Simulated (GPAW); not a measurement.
Runs of GPAW 26.7.0 on Ge. It takes space group P6_3mc (No. 186, hexagonal). Conventional cell: a = 4.050 Å, b = 4.050 Å, c = 10.993 Å, α = 90.00°, β = 90.00°, γ = 120.00°. Ge (site symmetry 3m) is surrounded by 3 Ge at 2.44 Å. Around Ge (site symmetry 3m) lie 3 Ge at 2.44 Å. This isn't the form of Ge at room conditions, which is diamond.

| level | gap on the mesh (eV) | pressure (GPa) | relaxed volume (Å³/atom) | largest force (eV/Å) |
| --- | --- | --- | --- | --- |
| PBEsol | none | 0.1 | 19.37 | 0.02 |
| PBEsol+D3 | none | 0.0 | 19.10 | - |
| PBEsol+D4 | none | 0.0 | (a) | - |
| PBEsol+D3(BJ)+ATM | none | 0.1 | (b) | 0.02 |
| PBEsol+D3(BJ) | none | 0.0 | 18.76 | - |

Alike in all rows: task relaxation of cell and atoms; potentials or basis PAW data sets generated in the run's folder for this functional, pw; no spin polarisation; cell relaxed; k mesh 7 × 7 × 2; cutoff (eV) 600; smearing fermi-dirac 0.05 eV.

Q: Estimate the missing entries.

A: (a) 19.00; (b) 18.81.

Caveats: the real-space grid changes only in steps as the cell moves; the volume moved by over 15 % at a fixed basis, so the end points are rough; pairwise dispersion overbinds metals, which lowers pressure and volume (some runs).

A k mesh can miss the band edges, and the runs leave out spin-orbit coupling on Ge.

A gap of «none» marks a metal or a gap under the smearing width.

Run times: 5 timed runs behind this (inputs of 4 atoms) took 8.7 to 10 min of wall time each (median 9.3 min), on one thread of Arm Neoverse V2. For example: PBEsol+D3 cell relaxation, 8.7 min; PBEsol+D3(BJ) cell relaxation, 9.3 min; PBEsol+D4 cell relaxation, 9.4 min; PBEsol cell relaxation, 10 min. The times give a sense of scale, and aren't a controlled comparison. The hosts were shared with other jobs.
